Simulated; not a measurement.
**BeH2O2: do the settings matter for the field gradients?**

Cell: a computed structure from the Materials Project (it need not be an observed phase), atoms as given.

```cif
data_BeH2O2
_symmetry_space_group_name_H-M 'P2_12_12_1'
_symmetry_Int_Tables_number 19
_cell_length_a 4.8363
_cell_length_b 4.8444
_cell_length_c 5.7927
_cell_angle_alpha 90.000
_cell_angle_beta 90.000
_cell_angle_gamma 90.000
loop_
_atom_site_label
_atom_site_type_symbol
_atom_site_symmetry_multiplicity
_atom_site_Wyckoff_symbol
_atom_site_fract_x
_atom_site_fract_y
_atom_site_fract_z
Be Be 4 a 0.5753 0.1718 0.8748
H5 H 4 a 0.4975 0.4133 0.2026
H9 H 4 a 0.6928 0.7543 0.9408
O13 O 4 a 0.4105 0.2661 0.1100
O17 O 4 a 0.5345 0.8334 0.8568
```

One atom of each set is listed.

Reference run. All values are calculated (DFT, PBE, plane waves and PAW, scalar-relativistic, 420 eV cutoff, Γ-centred 4×4×4 k-points, Fermi–Dirac smearing 0.02 eV), not measured.

(1) The input is changed as follows: `kpoints.mp_grid.grid`: [4, 4, 4] → [1, 1, 1]; `scf.max_iter`: not typed → 50. What happens to V_zz (10²¹ V/m²) and η?

Answers

(1) 

```json
{"site": "Be", "V_zz reference": "0.10", "η reference": "0.13", "V_zz changed": "-0.11", "η changed": "0.38"}
{"site": "H5", "V_zz reference": "3.54", "η reference": "0.06", "V_zz changed": "3.54", "η changed": "0.07"}
{"site": "H9", "V_zz reference": "3.56", "η reference": "0.06", "V_zz changed": "3.57", "η changed": "0.06"}
{"site": "O13", "V_zz reference": "11.45", "η reference": "0.56", "V_zz changed": "11.60", "η changed": "0.63"}
{"site": "O17", "V_zz reference": "11.45", "η reference": "0.56", "V_zz changed": "11.71", "η changed": "0.63"}
```

The largest change of V_zz along a kept axis is on O17, from 11.45 to 11.71. In per cent, |V_zz| changes by 0 on H, +1 to +2 on O (all sites that start above 0.5). On Be the largest principal value lies along another axis in the second run, so the two V_zz can't be compared directly. At these positions the changed run has forces up to 0.5 eV/Å, so its atoms aren't at their own equilibrium. SCF iterations: 6 and 7. The changed input holds the Γ point alone as its k-mesh, so its numbers aren't properties of the crystal.

On the reference run: The largest force is 0.3 eV/Å, so the atoms aren't at the calculated equilibrium and relaxing them would move these values.

Run times: of two timed runs behind this (inputs of 20 atoms), the shorter needed 2.3 s of wall time and the longer 22 s, on one thread of Arm Neoverse V2. Launch command: `dft run input.yaml --threads 1 --pin off --max-ram 2560MiB --backend cpu --events-out ev --progress --plain --runs-dir out`. The hosts were shared, so the times are rough. The program was a development build.
